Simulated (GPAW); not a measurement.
# BaHg (Pm-3m) in GPAW: convergence with bands over the usual count

Aim: find how far bands over the usual count must go before the results for BaHg settle, at PBE. This setting moves, with any that are tied to it; all else stays.

Program: GPAW 26.7.0. These are calculated values, not measurements. Logs are shortened: lines on timing, memory, paths and dates and some standing lists are left out, and cuts for length are marked. The log counts tension as positive stress, the text compression.

### Step 1. Starting point

The structure is cubic, space group Pm-3m (No. 221). The conventional cell has a = 4.179 Å, b = 4.179 Å, c = 4.179 Å, α = 90.00°, β = 90.00°, γ = 90.00°. Hg (site symmetry m-3m) is surrounded by 8 Ba at 3.62 Å. Ba (site symmetry m-3m) has 8 Hg at 3.62 Å as nearest neighbours.

The cell comes from a database or a generator and needn't be the stable form of this composition.

### Step 2. With bands over the usual count 0.72

The input, run.py:

```python
from ase.dft.bandgap import bandgap
from ase.io import read, write
from ase.units import GPa
from gpaw import GPAW, PW

atoms = read('BaHg.xyz')

calc = GPAW(mode=PW(600),
            xc='PBE',
            kpts={'size': (7, 7, 7), 'gamma': True},
            occupations={'name': 'fermi-dirac', 'width': 0.05},
            nbands=15,
            convergence={'density': 1e-05, 'energy': 1e-05},
            maxiter=100,
            txt='gpaw.txt')
atoms.calc = calc
energy = atoms.get_potential_energy()
forces = atoms.get_forces()
stress = atoms.get_stress()
calc.write('gs.gpw')
write('result.traj', atoms)
print(f'Energy: {energy:.6f} eV')
print('Forces (eV/A):')
print(forces.round(4))
print('Stress (GPa):', (stress / GPa).round(3))
print('Fermi level:', round(calc.get_fermi_level(), 4), 'eV')
print(f'Gap: {bandgap(calc)[0]:.4f} eV, direct: {bandgap(calc, direct=True)[0]:.4f} eV')
```

The input, BaHg.xyz:

```xyz
2
Lattice="4.1787600400 0.0000000000 0.0000000000 0.0000000000 4.1787600400 0.0000000000 0.0000000000 0.0000000000 4.1787600400" Properties=species:S:1:pos:R:3 pbc="T T T"
Hg     2.0893800200      2.0893800200      2.0893800200
Ba     0.0000000000      0.0000000000      0.0000000000
```

Potentials or basis: GPAW PAW data sets (gpaw-data 1.2.1), pw.

Run with:

```console
> OMP_NUM_THREADS=1 python run.py
```

Wall time 17 s (1 thread of Arm Neoverse V1, shared host); peak memory 0.16 GiB.

What came out:

```
Free energy            : -3.8307 eV
Pressure               : 0.9 GPa
Band gap on the k mesh : none (metal or under the smearing width)
```

### Step 3. With bands over the usual count 0.8

Edit run.py of step 2 so:

```diff
@@ -11,3 +11,3 @@
             occupations={'name': 'fermi-dirac', 'width': 0.05},
-            nbands=15,
+            nbands=16,
             convergence={'density': 1e-05, 'energy': 1e-05},
```

BaHg.xyz is that of step 2.

Potentials or basis: GPAW PAW data sets (gpaw-data 1.2.1), pw.

Run with:

```console
> OMP_NUM_THREADS=1 python run.py
```

It took 16 s on 1 thread of Arm Neoverse V1, shared host; peak memory 0.16 GiB.

It converged, with:

```
Free energy            : -3.8474 eV
Pressure               : 0.8 GPa
Band gap on the k mesh : none (metal or under the smearing width)
```

### Step 4. With bands over the usual count 0.9

Edit run.py of step 3 so:

```diff
@@ -11,3 +11,3 @@
             occupations={'name': 'fermi-dirac', 'width': 0.05},
-            nbands=16,
+            nbands=18,
             convergence={'density': 1e-05, 'energy': 1e-05},
```

BaHg.xyz is that of step 3.

Run with:

```console
> OMP_NUM_THREADS=1 python run.py
```

Wall time 17 s (1 thread of Arm Neoverse V1, shared host); peak memory 0.17 GiB.

Results (log left out):

* Free energy: -3.8474 eV
* Pressure: 0.8 GPa
* Band gap on the k mesh: none (metal or under the smearing width)

### Step 5. With bands over the usual count 1

Edit run.py of step 4 so:

```diff
@@ -11,3 +11,3 @@
             occupations={'name': 'fermi-dirac', 'width': 0.05},
-            nbands=18,
+            nbands=20,
             convergence={'density': 1e-05, 'energy': 1e-05},
```

BaHg.xyz is that of step 4.

Run with:

```console
> OMP_NUM_THREADS=1 python run.py
```

Run time: 18 s. Hardware: 1 thread of Arm Neoverse V1, shared host; peak memory 0.17 GiB.

The run converged. Its results:

```yaml
Free_energy: -3.8474 eV
Pressure: 0.8 GPa
Band_gap_on_the_k_mesh: none (metal or under the smearing width)
```

### Step 6. With bands over the usual count 1.3

Edit run.py of step 5 so:

```diff
@@ -11,3 +11,3 @@
             occupations={'name': 'fermi-dirac', 'width': 0.05},
-            nbands=20,
+            nbands=26,
             convergence={'density': 1e-05, 'energy': 1e-05},
```

BaHg.xyz is that of step 5.

Potentials or basis: GPAW PAW data sets (gpaw-data 1.2.1), pw.

Run with:

```console
> OMP_NUM_THREADS=1 python run.py
```

Run time: 23 s. Hardware: 1 thread of Arm Neoverse V1, shared host; peak memory 0.17 GiB.

It converged, with:

```
Free energy            : -3.8474 eV
Pressure               : 0.8 GPa
Band gap on the k mesh : none (metal or under the smearing width)
```

### Step 7. With bands over the usual count 1.7

Edit run.py of step 6 so:

```diff
@@ -11,3 +11,3 @@
             occupations={'name': 'fermi-dirac', 'width': 0.05},
-            nbands=26,
+            nbands=34,
             convergence={'density': 1e-05, 'energy': 1e-05},
```

BaHg.xyz is that of step 6.

Run with:

```console
> OMP_NUM_THREADS=1 python run.py
```

Run time: 30 s. Hardware: 1 thread of Arm Neoverse V1, shared host; peak memory 0.18 GiB.

It converged, with:

* Free energy: -3.8474 eV
* Pressure: 0.8 GPa
* Band gap on the k mesh: none (metal or under the smearing width)

### Step 8. With bands over the usual count 2.5

Edit run.py of step 7 so:

```diff
@@ -11,3 +11,3 @@
             occupations={'name': 'fermi-dirac', 'width': 0.05},
-            nbands=34,
+            nbands=50,
             convergence={'density': 1e-05, 'energy': 1e-05},
```

BaHg.xyz is that of step 7.

Potentials or basis: GPAW PAW data sets (gpaw-data 1.2.1), pw.

Run with:

```console
> OMP_NUM_THREADS=1 python run.py
```

gpaw.txt:

```text
__  _  _
 | _ |_)|_||  |
 |__||  | ||/\| - 26.7.0

Input parameters:
  mode=PW(ecut=600.0),
  convergence={'density': 1e-05, 'energy': 1e-05},
  kpts=MonkhorstPack(size=(7, 7, 7), gamma=True),
  maxiter=100,
  nbands=50,
  occupations=Occupations(name='fermi-dirac', width=0.05),
  xc=XC(name='PBE')

Diagonalizing LCAO Hamiltonian
Converting LCAO to pw mode
    .---------.
   /|         |
  / |         |
 *  |         |
 |  |  Hg     |
 |  .---------.
 | /         /
 |/         /
 Ba--------*

Atoms  # Å, Bohr magnetons
|   | symbol |        x |        y |        z |    initial magnetic moments |
|---|--------|----------|----------|----------|-----------------------------|
| 0 |     Hg | 2.089380 | 2.089380 | 2.089380 | ( 0.0000,  0.0000,  0.0000) |
| 1 |     Ba | 0.000000 | 0.000000 | 0.000000 | ( 0.0000,  0.0000,  0.0000) |

Unit cell  # Å
| periodic |        x |        y |        z |  lengths |    angles |
|----------|----------|----------|----------|----------|-----------|
|      yes | 4.178760 | 0.000000 | 0.000000 | 4.178760 | 90.000000 |
|      yes | 0.000000 | 4.178760 | 0.000000 | 4.178760 | 90.000000 |
|      yes | 0.000000 | 0.000000 | 4.178760 | 4.178760 | 90.000000 |

Number of symmetries: 48
Symmetry operations  # r_c * U_cc + t_c -> r_c
|    | kind |            matrix            |
|----|------|------------------------------|
|  0 |  E   |  1, 0, 0,  0, 1, 0,  0, 0, 1 |
|  1 |  σ   |  1, 0, 0,  0, 1, 0,  0, 0,-1 |
|  2 |  σ   |  1, 0, 0,  0, 0, 1,  0, 1, 0 |
|  3 |  C4  |  1, 0, 0,  0, 0, 1,  0,-1, 0 |
|  4 |  C4  |  1, 0, 0,  0, 0,-1,  0, 1, 0 |
|  5 |  σ   |  1, 0, 0,  0, 0,-1,  0,-1, 0 |
|  6 |  σ   |  1, 0, 0,  0,-1, 0,  0, 0, 1 |
|  7 |  C2  |  1, 0, 0,  0,-1, 0,  0, 0,-1 |
|  8 |  σ   |  0, 1, 0,  1, 0, 0,  0, 0, 1 |
|  9 |  C2  |  0, 1, 0,  1, 0, 0,  0, 0,-1 |
| 10 |  C3  |  0, 1, 0,  0, 0, 1,  1, 0, 0 |
| 11 |  S6  |  0, 1, 0,  0, 0, 1, -1, 0, 0 |
| 12 |  S6  |  0, 1, 0,  0, 0,-1,  1, 0, 0 |
| 13 |  C3  |  0, 1, 0,  0, 0,-1, -1, 0, 0 |
| 14 |  C4  |  0, 1, 0, -1, 0, 0,  0, 0, 1 |
| 15 |  S4  |  0, 1, 0, -1, 0, 0,  0, 0,-1 |
[... 139 lines left out ...]
  Pratt-step length: 0.05
  Maximum mixing coefficient: 0.75
  Old densities: 10
  SVD Regularization: 0.005
  Good broyden scale: 1.0
  Trust region scale: 1.0
  Backstep threshold: 4.0
  History deletion threshold: 6.0
  Fourier metric: weight=20.0, sigma=0.015

occupation numbers:
  Fermi-Dirac:
    width: 0.0500  # eV

poisson solver:
  ecut: 4800.0  # eV

xc functional:
  name: PBE with 2 nearest neighbor stencil

convergence criteria:
- Maximum integral of absolute [dens]ity change: 1e-05 electrons / valence electron
- Maximum [total energy] change in last 3 cyles: 1e-05 eV / valence electron
- Maximum integral of absolute [eigenst]ate change: 4e-08 eV^2 / valence electron
maximum number of iterations: 100

SCF iterations
|iter     | |      energy | eigst |  dens |
|---------|-|-------------|-------|-------|
|iter:   1| |   -3.685071 | +0.56 |       |
|iter:   2| |   -4.025931 | -1.37 | -1.40 |
|iter:   3| |   -5.186287 | -2.19 | -1.41 |
|iter:   4| |   -3.825715 | -2.69 | -1.27 |
|iter:   5| |   -3.833573 | -3.27 | -2.06 |
|iter:   6| |   -3.840377 | -3.06 | -2.34 |
|iter:   7| |   -3.840416 | -5.00 | -3.14 |
|iter:   8| |   -3.840428c| -5.38 | -3.44 |
|iter:   9| |   -3.840427c| -7.79c| -4.50 |
|iter:  10| |   -3.840427c| -7.62c| -5.05c|

Converged in 10 steps
Energy contributions relative to reference atoms: (reference = -754433.621238)

Energy contributions:
  Kinetic:          14.890841
  Coulomb:          -9.009737
  Zero:             -2.105951
  External:          0.000000
  Xc:               -7.608562
  Entropy:          -0.014034
  Spinorbit:         0.000000
  ----------------------------
  Free energy:      -3.847444
  Extrapolated:     -3.840427

dipole moment: (-25.309660, -25.309660, -25.309660)  # |e|*Ang

Fermi level: 6.925
Eigenvalues  # (at kpt = [0.000, 0.000, 0.000])
| band index |      eig [eV] | occ [0-2] |
|------------|---------------|-----------|
|          0 |       -56.796 |     2.000 |
|        ... |               |           |
|          5 |        -6.522 |     2.000 |
|          6 |        -6.522 |     2.000 |
|          7 |        -0.379 |     2.000 |
|          8 |        -0.379 |     2.000 |
|          9 |        -0.161 |     2.000 |
|         10 |        -0.161 |     2.000 |
[... 8 lines left out ...]
|         19 |        11.737 |     0.000 |
|         20 |        11.737 |     0.000 |
|        ... |               |           |
|         49 |        35.969 |     0.000 |

No gap
No difference between direct/indirect transitions

Forces  # eV/Ang
|       x |        y |       z |
|---------|----------|---------|
| 0.00000 | -0.00000 | 0.00000 |  # Hg   0
| 0.00000 |  0.00000 | 0.00000 |  # Ba   1

Stress tensor  # eV/Ang^3
|         x |         y |         z |
|-----------|-----------|-----------|
| -0.005034 | -0.000000 |  0.000000 |
| -0.000000 | -0.005034 |  0.000000 |
|  0.000000 |  0.000000 | -0.005034 |

# Writing to gs.gpw (mode='')
```

stdout:

```text
Energy: -3.840427 eV
Forces (eV/A):
[[ 0. -0.  0.]
 [ 0.  0.  0.]]
Stress (GPa): [-0.807 -0.807 -0.807  0.     0.    -0.   ]
Fermi level: 6.9247 eV
Gap: 0.0000 eV, direct: 0.0000 eV
```

Wall time 43 s (1 thread of Arm Neoverse V1, shared host); peak memory 0.19 GiB.

What came out:

```yaml
Free_energy: -3.8474 eV
Pressure: 0.8 GPa
Band_gap_on_the_k_mesh: none (metal or under the smearing width)
```

### Step 9. Result

| bands over the usual count | energy less the tightest run, at zero smearing (meV/atom) | pressure (GPa) | SCF cycles | CPU time (s) | peak memory (GiB) |
| --- | --- | --- | --- | --- | --- |
| 0.72 | 7.95 | 0.88 | 12 | 17 | 0.16 |
| 0.8 | 0.00 | 0.81 | 11 | 16 | 0.16 |
| 0.9 | 0.00 | 0.81 | 10 | 17 | 0.17 |
| 1 | 0.00 | 0.81 | 10 | 18 | 0.17 |
| 1.3 | 0.00 | 0.81 | 10 | 23 | 0.17 |
| 1.7 | 0.00 | 0.81 | 10 | 30 | 0.18 |
| 2.5 | 0.00 | 0.81 | 10 | 43 | 0.19 |

Against the tightest run, the energy stays within 1 meV/atom from 0.8 on; the pressure stays within 0.1 GPa from 0.72 on. The tightest run that finished is the yardstick and may itself not be fully converged.
